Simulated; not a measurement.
# LiAg

```yaml
crystal:
  lattice:
    - [3.16800, 0.00000, 0.00000]
    - [0.00000, 3.16800, 0.00000]
    - [0.00000, 0.00000, 3.16800]
  atoms:
    - { symbol: Li, position: [0.00000, 0.00000, 0.00000] }
    - { symbol: Ag, position: [0.50000, 0.50000, 0.50000] }
```

Atoms are numbered in the order listed.

The geometry is COD entry 9008815, unchecked; take it as a test cell.

All numbers are computed: DFT, LDA, all-electron LAPW, scalar-relativistic; DFT, LDA, PAW with the program's default frozen-core files, scalar-relativistic.

For LAPW: a Γ-centred 13×13×13 k mesh, Fermi–Dirac smearing of 0.05 eV, basis error target 0.5 meV/atom, no spin polarisation. PAW takes a cutoff of 420 eV at this cell (files made with PBE, cores remade for this functional). The runs share mesh, smearing and spin set-up. Values come from LAPW unless marked.

* Band gap: none: bands cross the Fermi level, a metal
* Density of states at the Fermi level (0.2 eV bin): 0.53 states/eV per cell
* Löwdin charges (with 0.17 e of the cell spilling out of the atomic basis, so their sizes and signs hang on that basis): Li1 0.24, Ag2 -0.07 e
* Volume per atom: 15.90 Å³

Bader charges (from the PAW run): what does the calculation give?

Li1 +0.83, Ag2 -0.83 e.

Pressure at this cell: what does the calculation give?

-5.16 GPa.

Cost: of two timed runs behind this (inputs of 2 atoms), the shorter took 11 s of wall time and the longer 18 s, on one thread of Arm Neoverse V2. Launch command: `dft run input.yaml --threads 1 --pin off --max-ram 3072MiB --backend cpu --events-out ev --progress --plain --runs-dir out`. The hosts were shared with other jobs. The program was a development build.
